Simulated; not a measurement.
input.yaml for MgBr2

```yaml
crystal:
  lattice:
    - [3.8574693346, 0.0, 0.0]
    - [-1.9287346673, 3.340666438, 0.0]
    - [0.0, 0.0, 6.40192218]
  atoms:
    - { symbol: Mg, position: [0.0, 0.0, 0.0] }
    - { symbol: Br, position: [0.3333333333, 0.6666666667, 0.23347631] }
    - { symbol: Br, position: [0.6666666667, 0.3333333333, 0.76652369] }
basis:
  ecutwfc: 180
kpoints:
  mp_grid: { grid: [3, 3, 1] }
hamiltonian:
  xc: pbe
scf:
  occupations: { method: methfessel_paxton, width: 0.42 }
  lower_state_search: standard
  mixing: { algorithm: anderson, ndim: 3 }
  initial_density: { chi_scale: 0, normalization: atom }
  max_iter: 53
output:
  forces: true
  stress: true
  eigenvalues: true
  dos: { method: smearing }
magnetization:
  spin_polarized: true
```

Command:

```bash
dft run input.yaml --threads 1 --pin off --max-ram 1331MiB --backend cpu --events-out ev --progress --plain --runs-dir out
```

From the log (HF is the Harris–Foulkes energy, dr2 the density residual in eV):

```text
Warning: basis.ecutwfc = 180 eV is below the records' recommended 420 eV, and the density's cutoff is lower with it unless basis.ecutrho_ratio is high enough to keep the records' density cutoff: compare with a run at a higher cutoff
Pseudopotential: Mg, paw, valence charge 10, recommended cutoff 420 eV (normal)
Pseudopotential: Br, paw, valence charge 7, recommended cutoff 420 eV (normal)
Crystal: 3 atoms, lattice volume = 82.498 Å³
Basis set: ecut = 180 eV, 453 PW (Γ), exchange–correlation on 36×36×60 points (8 copies of the dense FFT grid, shifted against one another)
Bands: 16, of which v1, the nominal top of the filled ones, is band 12 counted from 1 (11 counted from 0)
Symmetry: 12 space group operations
Space group: P-3m1 (ITA 164), of the structure as read, at distance tolerance 4.4e-5 Å
k-points: 3 of 9
Initial density: superposition of atomic densities
SCF iter   1: HF=-7487.734286 eV  Δρ=1.70e-2 (↑1.70e-2 ↓1.70e-2) dr2=8.57e-1  dr2_m=0.00e0  M=0.000 μB ∫|m|=0.000 μB
spin=Collinear: Resta preconditioning applied to the charge; magnetization (m = ρ↑ − ρ↓) channel mixes plain (no charge-response kernel on spin).
SCF iter   2: HF=-7487.494083 eV  S|Δr|=    0.00e0  Δρ=1.13e-2 (↑1.13e-2 ↓1.13e-2) dr2=3.86e-1  dr2_m=0.00e0  M=0.000 μB ∫|m|=0.000 μB  κ⁻¹=1.0e0(r=1)
SCF iter   3: HF=-7487.377600 eV  S|Δr|=    0.00e0  Δρ=3.38e-3 (↑3.38e-3 ↓3.38e-3) dr2=2.45e-2  dr2_m=0.00e0  M=0.000 μB ∫|m|=0.000 μB  κ⁻¹=4.9e-4(r=2)
SCF iter   4: HF=-7487.378489 eV  S|Δr|=    0.00e0  Δρ=7.65e-4 (↑7.65e-4 ↓7.65e-4) dr2=8.24e-4  dr2_m=0.00e0  M=0.000 μB ∫|m|=0.000 μB  κ⁻¹=3.5e-2(r=2)
   ...
SCF iter   9: HF=-7487.378671 eV  S|Δr|=    0.00e0  Δρ=2.42e-5 (↑2.42e-5 ↓2.42e-5) dr2=1.02e-6  dr2_m=0.00e0  M=0.000 μB ∫|m|=0.000 μB  κ⁻¹=6.2e-3(r=2)
SCF iter  10: HF=-7487.378671 eV  S|Δr|=    0.00e0  Δρ=1.44e-5 (↑1.44e-5 ↓1.44e-5) dr2=3.82e-7  dr2_m=0.00e0  M=0.000 μB ∫|m|=0.000 μB  κ⁻¹=2.0e-2(r=2)
SCF iter  11: F=-7487.378672 eV  HF=-7487.378672 eV  S|Δr|=    0.00e0  Δρ=5.55e-6 (↑5.55e-6 ↓5.55e-6) dr2=9.25e-8  dr2_m=0.00e0  M=0.000 μB ∫|m|=0.000 μB
SCF 1 converged in 11 iterations: F = -7487.378672 eV  dr2 = 9.25e-8
SCF converged after 11 iterations
Magnetization: 0.0000 μB (12.0000 up, 12.0000 down)
Absolute magnetization: 0.0000 μB (∫|ρ↑−ρ↓|)
Per-site moments (μB) at R_I (Å): [(0.0, 1.1064), (0.0, 1.1064), (0.0, 1.1064)]
Free energy (F): -7487.378672 eV
E sigma→0 (E₀):  -7487.378672 eV
Fermi energy:    4.640891 eV
Step filling:    the computed levels leave a gap of 4.6392 eV = 11.0 smearing widths at the electron count; against every level under it full and every level over it empty, smearing changes F+E_penalty+E_count by +1.46e-12 meV and its σ→0 estimate by -2.12e-11 meV
--- Forces (eV/Å), atoms counted from 1 ---
  atom   1  Mg    -0.00000000     0.00000000     0.00000000
  atom   2  Br     0.00000000     0.00000000     0.05580568
  atom   3  Br     0.00000000    -0.00000000    -0.05580568
--- Stress (GPa, compression-positive) ---
        1.490657       0.000000       0.000000
        0.000000       1.490657       0.000000
        0.000000       0.000000       0.088581
  P = ⅓ Tr σ = 1.0233 GPa (10.233 kbar)
```

These settings were drawn at random to show what each does; none of the numbers is a converged property of the crystal.

Cost: of two timed runs behind this (PBE single point; inputs of 3 atoms), the shorter took 2.1 s of wall time and the longer 4 s, on one thread (processor not recorded). The program was a development build.
